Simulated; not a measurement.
## AlGaP2: what symmetry allows forces and stress to be

```
Al Ga P
1.0
     3.76526    0.00000    0.00000
     0.00000    3.76526    0.00000
     0.00000    0.00000    5.15048
Al Ga P
1 1 2
Direct
  0.50000 0.50000 0.50000
  0.00000 0.00000 0.00000
  0.00000 0.50000 0.18559
  0.50000 0.00000 0.81441
```

All numbers below come from DFT PBE, scalar-relativistic, plane waves, PAW.

Plane waves to 420 eV, a k mesh through Γ of 8×8×6 on the computed 4-atom cell and Gaussian smearing (0.02 eV); no spin polarisation.

This distorted cell has space group P-4m2, with 8 operations.

Task: Without a calculation: in which directions can each atom feel a force?

Result: A force must be left unchanged by every operation that keeps its atom in place, so it lies in the space that those operations leave fixed. Atoms that the group maps onto each other feel forces of one size.
| atom | site symmetry | operations at the site | equivalent to atom | allowed force (Cartesian) |
| --- | --- | --- | --- | --- |
| Al1 | -4m2 | 8 | 1 | none |
| Ga2 | -4m2 | 8 | 2 | none |
| P3 | 2mm. | 4 | 3 | along (0.00, 0.00, 1.00) |
| P4 | 2mm. | 4 | 3 | along (0.00, 0.00, 1.00) |

That leaves 1 independent force component of 12. A relaxation in this cell that keeps the symmetry moves the atoms in these directions alone.

Task: And the stress tensor?

Result: It must be invariant under the point group, which leaves 2 independent components: yz, xz, xy vanish; xx = yy.

Task: Do the computed values obey this?

Result: Yes. Forces (eV/Å):
```
Al1  0.000  0.000  0.000
Ga2  0.000  0.000  0.000
P3   0.000  0.000  5.807
P4   0.000  0.000 -5.807
```

Stress (GPa, compression positive, xx yy zz yz xz xy): 24.30 24.30 12.76 0.00 0.00 0.00. The program imposes the same operations on density, forces and stress, so this confirms the analysis and is no independent test of the calculation.

The PBE single point behind this (4 atoms in its input) took 6.6 s on one thread (processor not recorded). The program was a development build.
